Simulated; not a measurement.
Level of theory: DFT PBE, scalar-relativistic, plane waves, PAW.

Levels along Γ–X–U | K–Γ–L–W–X, in eV from a zero inside the gap, sorted by energy at each point. Points in fractions of the primitive reciprocal vectors: Γ (0.000 0.000 0.000), X (0.500 0.000 0.500), U (0.625 0.250 0.625), K (0.375 0.375 0.750), L (0.500 0.500 0.500), W (0.500 0.250 0.750).
```tsv
point	k (1/Å, with 2π)	band 12	band 13	band 14	band 15	band 16	band 17	band 18
Γ	0.000	-5.66	-2.32	-2.32	-2.32	3.93	3.93	3.93
-	0.159	-5.97	-2.44	-2.44	-1.88	2.95	3.94	3.94
-	0.317	-6.57	-2.75	-2.75	-1.04	1.41	4.03	4.03
-	0.475	-7.13	-3.15	-3.15	-1.52	1.48	4.21	4.26
-	0.634	-7.53	-3.53	-3.53	-3.06	2.92	3.63	4.60
-	0.792	-7.69	-4.53	-3.85	-3.85	3.21	4.58	4.98
-	0.951	-7.58	-5.70	-4.05	-4.05	2.95	5.29	5.29
X	1.109	-7.39	-6.27	-4.12	-4.12	2.86	5.42	5.42
-	1.165	-7.43	-6.26	-4.10	-4.08	2.90	5.35	5.38
-	1.221	-7.52	-6.23	-4.07	-4.00	3.02	5.17	5.26
-	1.278	-7.67	-6.18	-4.01	-3.86	3.21	4.89	5.09
-	1.333	-7.84	-6.12	-3.94	-3.69	3.44	4.55	4.89
-	1.389	-8.04	-6.03	-3.84	-3.50	3.65	4.17	4.76
-	1.446	-8.23	-5.93	-3.72	-3.29	3.67	3.79	4.85
U	1.502	-8.40	-5.81	-3.58	-3.06	3.39	3.48	5.20
K	1.502	-8.40	-5.81	-3.58	-3.06	3.39	3.48	5.20
-	1.670	-8.76	-5.35	-3.07	-2.30	2.27	2.52	5.44
-	1.838	-8.73	-4.77	-2.46	-1.45	1.38	1.52	4.87
-	2.006	-8.31	-4.11	-1.96	-0.59	0.72	0.95	4.39
-	2.174	-7.61	-3.44	-1.86	-0.64	1.04	1.28	4.08
-	2.342	-6.79	-2.85	-2.05	-1.35	2.19	2.22	3.94
-	2.510	-6.02	-2.46	-2.24	-2.01	3.33	3.35	3.93
Γ	2.678	-5.66	-2.32	-2.32	-2.32	3.93	3.93	3.93
-	2.816	-5.91	-2.32	-2.32	-2.15	3.64	3.64	3.65
-	2.953	-6.52	-2.30	-2.30	-1.78	2.99	2.99	3.02
-	3.090	-7.28	-2.28	-2.28	-1.38	2.27	2.27	2.29
-	3.227	-8.06	-2.23	-2.23	-1.03	1.59	1.61	1.61
-	3.365	-8.75	-2.16	-2.16	-0.70	0.97	1.08	1.08
-	3.502	-9.26	-2.10	-2.10	-0.37	0.45	0.72	0.72
L	3.639	-9.45	-2.07	-2.07	-0.03	0.03	0.60	0.60
-	3.751	-9.41	-2.46	-2.21	-0.56	0.24	0.83	1.38
-	3.863	-9.30	-3.19	-2.68	-0.99	0.45	1.65	2.44
-	3.975	-9.12	-3.91	-3.39	-1.12	0.60	2.70	3.48
-	4.087	-8.90	-4.53	-4.13	-1.11	0.75	3.76	4.39
-	4.199	-8.65	-5.00	-4.77	-1.06	0.90	4.67	5.04
-	4.311	-8.43	-5.29	-5.22	-1.02	1.00	5.23	5.33
W	4.423	-8.34	-5.40	-5.40	-1.00	1.04	5.39	5.39
-	4.503	-8.31	-5.61	-5.16	-1.30	1.39	4.98	5.72
-	4.582	-8.20	-5.80	-4.92	-1.91	2.11	4.49	5.99
-	4.661	-8.04	-5.97	-4.68	-2.56	2.96	3.99	5.83
-	4.740	-7.83	-6.10	-4.46	-3.15	3.54	3.81	5.64
-	4.820	-7.62	-6.19	-4.28	-3.65	3.17	4.59	5.51
-	4.899	-7.46	-6.25	-4.16	-3.99	2.94	5.19	5.44
X	4.978	-7.39	-6.27	-4.12	-4.12	2.86	5.42	5.42
```

The cell has space group Fm-3m, 2 atoms and 30 electrons in the valence of the PAW potentials, and holds 2 elements, among them Se; it is relaxed at this level.

Cutoff 420 eV, k mesh 12×12×12. No spin polarisation.

Task: Which material gives these bands?

Result: GeSe, conventional cell a = 5.664 Å (cubic). Other compounds weren't ruled out.

Another cell of GeSe relaxed alike, in Pnma, lies 13 meV/atom lower, so this cell isn't the stable form at this level.

It was relaxed from a Materials Project cell.

Wall-clock times, where recorded: PBE single point (2 atoms), 16 s; PBE cell relaxation (2 runs, 2 to 8 atoms), 22 s to 2.5 min each. They ran on one thread of Intel Xeon at 2.7 GHz. Launch command: `dft run input.yaml --threads 1 --pin off --max-ram 2560MiB --backend cpu --events-out ev --progress --plain --runs-dir out`. This isn't a like-for-like benchmark. The hosts were shared, so the times are rough. The program was a development build.
